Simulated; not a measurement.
SnSb (Stistaite):

```
Sb Sn
1.0
     2.15341    1.24327    3.57375
    -2.15341    1.24327    3.57375
     0.00000   -2.48655    3.57375
Sb Sn
1 1
Direct
  0.50000 0.50000 0.50000
  0.00000 0.00000 0.00000
```

Base run:

- Program: an electronic-structure code
- Functional: PBE
- Potentials or basis: all-electron LAPW, scalar-relativistic
- Cutoff: 203 eV (chosen from the basis error)
- Basis error allowed: 0.001 eV/atom
- k mesh: 8 × 8 × 8
- Occupations: gaussian, width 0.027 eV
- Spin: no spin polarisation

Its results: pressure 1.7 GPa.

Question: The run is repeated on the same cell with these changes: functional from PBE to RPBE; occupations from gaussian, width 0.027 eV to gaussian, width 0.05 eV. What comes out?

Answer: Pressure 3.2 GPa.

Timing: of two timed runs behind this (inputs of 2 atoms), the shorter took 12 s of wall time and the longer 13 s, on one thread of Intel Xeon Platinum 8488C (Sapphire Rapids). The hosts were shared with other jobs. The program was a development build.
